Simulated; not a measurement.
## MgH2O2: Quadrupolar parameters

The cell is a COD entry (listed for 8.4 GPa) whose atoms were relaxed with PBE, the cell held.

Space group P-3 (No. 147); a = 5.3498, c = 4.4014 Å, γ = 120.00°.

| site | Wyckoff | site symmetry | x | y | z |
| --- | --- | --- | --- | --- | --- |
| Mg1 | 1a | -3.. | 0.0000 | 0.0000 | 0.0000 |
| Mg2 | 2d | 3.. | 0.3333 | 0.6667 | 0.9827 |
| H | 6g | 1 | 0.2992 | 0.3631 | 0.4496 |
| O | 6g | 1 | 0.3306 | 0.3361 | 0.2377 |

One atom of each set is listed.

The numbers come from a DFT calculation (r2SCAN, plane waves and PAW, scalar-relativistic, 500 eV cutoff, Γ-centred 5×5×6 k-points, Fermi–Dirac smearing 0.02 eV).

C_Q = eQV_zz/h, which is 24.18 MHz for Q = 1 b and V_zz = 10²¹ V/m²; η = (V_xx − V_yy)/V_zz. ν_Q = 3|C_Q|/[2I(2I − 1)].

²⁵Mg: I = 5/2, Q = 199.4 mb; ²H: I = 1, Q = 2.858 mb; ¹⁷O: I = 5/2, Q = -25.58 mb. Q values from Pyykkö, Mol. Phys. 116, 1328 (2018).

(1) Which values are expected at the nuclei?

Results:

(1) 

| site | atoms | first shell | C_Q (MHz) | η | ν_Q (MHz) |
| --- | --- | --- | --- | --- | --- |
| Mg1 | 1 | 6 O at 2.07 Å | 2.52 | 0.00 | 0.377 |
| Mg2 | 2 | 6 O at 2.05–2.09 Å | 2.59 | 0.00 | 0.389 |
| H | 6 | 1 O at 0.97 Å; also 2 O at 2.07–2.28 Å | 0.273 | 0.02 | 0.409 |
| O | 6 | 1 H at 0.97 Å, 3 Mg at 2.05–2.09 Å; also 1 H at 2.07 Å | -7.54 | 0.06 | 1.13 |

An axis of threefold or higher order runs through Mg1 and Mg2, so V_zz lies along it and η is zero. At H V_zz points along its bond to O (within 1°). At O V_zz points along its shortest bond, to H (within 1°).

The largest force is 0.5 eV/Å, so the atoms aren't at the calculated equilibrium and relaxing them would move these values.

The run behind this (15 atoms in its input) took 14 s of wall time on one thread of Intel Xeon 6975P-C (Granite Rapids). Command: `dft run input.yaml --threads 1 --pin off --max-ram 2560MiB --backend cpu --events-out ev --progress --plain --runs-dir out`. The host was shared, and the program was a development build.
